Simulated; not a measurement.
**CuI: the effect of functional**

CuI:

```
I Cu
1.0
     4.31000    0.00000    0.00000
    -2.15500    3.73257    0.00000
     0.00000    0.00000    7.09000
I Cu
2 2
Direct
  0.66667 0.33333 0.88500
  0.33333 0.66667 0.38500
  0.66667 0.33333 0.50000
  0.33333 0.66667 0.00000
```

Measurements of this composition are mostly on another form, of space group No. 216.

Alike in all runs:

| Property | Result |
| --- | --- |
| Program | unnamed code |
| Task | band structure |
| Potentials or basis | all-electron LAPW, scalar-relativistic |
| Cutoff | 263 eV (chosen from the basis error) |
| Basis error allowed | 0.002 eV/atom |
| k mesh | 7 × 7 × 4 |
| Occupations | fermi-dirac, width 0.05 eV |
| Spin | no spin polarisation |

```tsv
functional	gap on the mesh (eV)	pressure (GPa)	largest force (eV/Å)
LDA	?	?	?
PBEsol	0.99	-3.2	0.13
r2SCAN	1.59	-1.6	0.14
```

**Question.** What does the run with functional LDA give?

**Answer.** gap on the mesh 0.92 eV; pressure -5.0 GPa; largest force 0.11 eV/Å.

Caveats: spin-orbit coupling is left out, which moves the levels of the heavy elements.

Wall-clock times with 4 atoms in the input: LDA band structure, 54 s; PBEsol band structure, 55 s; r2SCAN band structure, 57 s. They ran on 2 threads of Arm Neoverse V1. Each time covers all that its run computed. The hosts were shared, and the program was a development build.
